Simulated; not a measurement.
**Cancellation of cutoff errors in Al₂Ru**

The calculation used DFT PBE, scalar-relativistic, plane waves, PAW.

```yaml
crystal:
  lattice:
    - [0.00000, 3.98984, 4.39153]
    - [2.35247, 0.00000, 4.39153]
    - [2.35247, 3.98984, 0.00000]
  atoms:
    - { symbol: Al, position: [0.07906, 0.42094, 0.07906] }
    - { symbol: Al, position: [0.42094, 0.07906, 0.42094] }
    - { symbol: Al, position: [0.17094, 0.82906, 0.17094] }
    - { symbol: Al, position: [0.82906, 0.17094, 0.82906] }
    - { symbol: Ru, position: [0.75000, 0.75000, 0.75000] }
    - { symbol: Ru, position: [0.50000, 0.50000, 0.50000] }
```

- Γ-centred k-mesh: 10×10×10
- occupation rule: Gaussian smearing, 0.01 eV
- spin treatment: unpolarised

A second cell has all atoms moved and the lattice slightly strained:

```yaml
crystal:
  lattice:
    - [0.05292, 3.99733, 4.29016]
    - [2.41165, 0.02287, 4.29773]
    - [2.36293, 3.97693, 0.04688]
  atoms:
    - { symbol: Al, position: [0.08903, 0.42592, 0.08601] }
    - { symbol: Al, position: [0.44783, 0.06240, 0.37025] }
    - { symbol: Al, position: [0.18956, 0.81713, 0.15464] }
    - { symbol: Al, position: [0.77819, 0.16980, 0.89295] }
    - { symbol: Ru, position: [0.74018, 0.74651, 0.76424] }
    - { symbol: Ru, position: [0.50986, 0.47072, 0.48322] }
```

It ran on a 8×8×8 mesh, another than the first cell's, which shifts the difference by nearly the same amount at every cutoff. Both were run at several values of the cutoff; energies per atom at zero smearing, errors against the largest value (600 eV), which isn't proved converged itself.

| cutoff | error, first cell (meV) | error, second cell (meV) |
| --- | --- | --- |
| 200 eV | 3185.62 | 3199.10 |
| 250 eV | 583.71 | 582.65 |
| 300 eV | 79.51 | 82.08 |
| 350 eV | 8.54 | 9.42 |
| 420 eV | 1.20 | 1.26 |

At the largest value the second cell lies 268.87 meV/atom above the first. What is the error of that difference at each value, and where does each quantity come within 1 meV/atom?

The error of the difference is the second cell's error less the first's:
| cutoff | difference (meV) | its error (meV) |
| --- | --- | --- |
| 200 eV | 282.35 | 13.48 |
| 250 eV | 267.80 | -1.06 |
| 300 eV | 271.44 | 2.57 |
| 350 eV | 269.75 | 0.88 |
| 420 eV | 268.92 | 0.06 |

No value below the largest brings the first cell's total energy within 1 meV/atom, while the difference is there from 350 eV on. Most of the error cancels, by a factor of about 31 in the median. A missing short wave mostly misdescribes the region near each nucleus, which both cells share; what doesn't cancel comes largely from the change of volume and bonding.

6 further runs of this set aren't shown.

Timing: 12 timed runs behind this (PBE single point; inputs of 6 atoms) took 6.9 to 59 s of wall time each (median 24 s), on one thread of Intel Xeon Platinum 8259CL (Skylake/Cascade Lake) or Intel Xeon Platinum 8488C (Sapphire Rapids). Launch command: `dft run input.yaml --threads 1 --pin off --max-ram 2560MiB --backend cpu --events-out ev --progress --plain --runs-dir out`. The hosts were shared with other jobs. The program was a development build.
